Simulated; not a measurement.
**Bi: the effect of target pressure**

Bi:

```
Bi
1.0
     3.48860   -3.13258    0.00000
     3.48860    3.13258    0.00000
    -1.26023    0.00000    3.11355
Bi
2
Direct
  0.75306 0.75306 0.85738
  0.24694 0.24694 0.14262
```

This isn't the form of Bi at room conditions, which is rhombohedral.

Alike in all runs:

- Program: an electronic-structure code
- Task: relaxation of cell and atoms
- Functional: r2SCAN
- Potentials or basis: built-in PAW
- Cutoff: 500 eV (not typed: the program's choice for these potentials)
- k mesh: 6 × 6 × 9
- Occupations: fermi-dirac, width 0.05 eV
- Spin: no spin polarisation

Each run relaxes the cell or the atoms first.

```csv
target pressure,relaxed volume (Å³/atom)
0 GPa,35.39
2 GPa,32.42
5 GPa,30.90
10 GPa,28.98
20 GPa,?
30 GPa,24.56
```

**Question.** What does the run with target pressure 20 GPa give?

**Answer.** Relaxed volume 26.39 Å³/atom.

Worked out: A parabola through the other rows of the relaxed volume, of slope -0.197 Å³/atom per GPa there, gives 25.19 Å³/atom, against the run's 26.39.

Caveats: the plane-wave basis is chosen anew once the cell has moved, so the energies of steps on either side of that aren't comparable; the PAW data sets come from PBE, with cores solved anew for the run's functional, which leaves a small shift of forces and pressure; the volume moved by over 15 % (some runs).

Run times: 6 timed runs behind this (r2SCAN cell relaxation; inputs of 2 atoms) took 65 s to 2.8 min of wall time each (median 2.3 min), on 2 threads of Arm Neoverse V1. Launch command: `dft run input.yaml --threads 2 --pin off --max-ram 5632MiB --backend cpu --events-out ev --progress --plain --runs-dir out`. The hosts were shared, and the program was a development build.
